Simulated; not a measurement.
A crystal relaxed with r2SCAN+rVV10 has space group I4mm (No. 107) and a = 4.017 Å, c = 13.682 Å.

```csv
atom,site,x,y,z
Bi,2a,0.0000,0.0000,0.3345
Pb,2a,0.5000,0.5000,0.1602
I,2a,0.5000,0.5000,0.4920
Xx,4b,0.0000,0.5000,0.2566
```

The r2SCAN gap is indirect, 2.15 eV (k = (0.328, -0.328, 0.479) to Γ), below the direct gap of 2.61 eV at Γ. With HSE06 the valence top lies at k = (0.328, -0.328, 0.479) and the conduction bottom at Γ, 2.57 eV higher; the smallest vertical gap, at Γ, is 3.09 eV. Meshes: r2SCAN 10×10×10, HSE06 6×6×6.

Problem. Which element is Xx?
A. O
B. Te
C. S
D. Se

Solution. A. Xx is O: BiPbO₂I (I4mm) from a database structure. Bi is surrounded by 4 O at 2.27 Å and 4 I at 3.57 Å; Pb is surrounded by 4 O at 2.40 Å and 4 I at 3.66 Å; I is surrounded by 4 Bi at 3.57 Å and 4 Pb at 3.66 Å; O is surrounded by 2 Bi at 2.27 Å and 2 Pb at 2.40 Å.

(Simulation; spin polarisation is off.)

Spin-orbit coupling is left out; in compounds of Pb, Bi, Tl or Hg it can lower a gap by up to about 1 eV, split its edges or invert the bands.

Where an edge lies off the special points, it is a point of the mesh or the k point where a search put PBE's edge or least direct gap, reused for the other functionals, whose own edges may lie a little apart.

Coordinates of k points refer to the reciprocal vectors of the primitive cell of the runs.

Cost: 7 timed runs behind this (inputs of 5 atoms) took 16 s to 2.6 min of wall time each (median 58 s), on 2 threads of AMD EPYC 7R13 (Zen 3), plus one NVIDIA H100 GPU for 2 of the runs. Among them: PBE band structure, 19 s on 2 threads; HSE06 single point, 2.5 min on one NVIDIA H100 GPU, with 2 threads. This isn't a like-for-like benchmark. The hosts were shared, and the program was a development build.
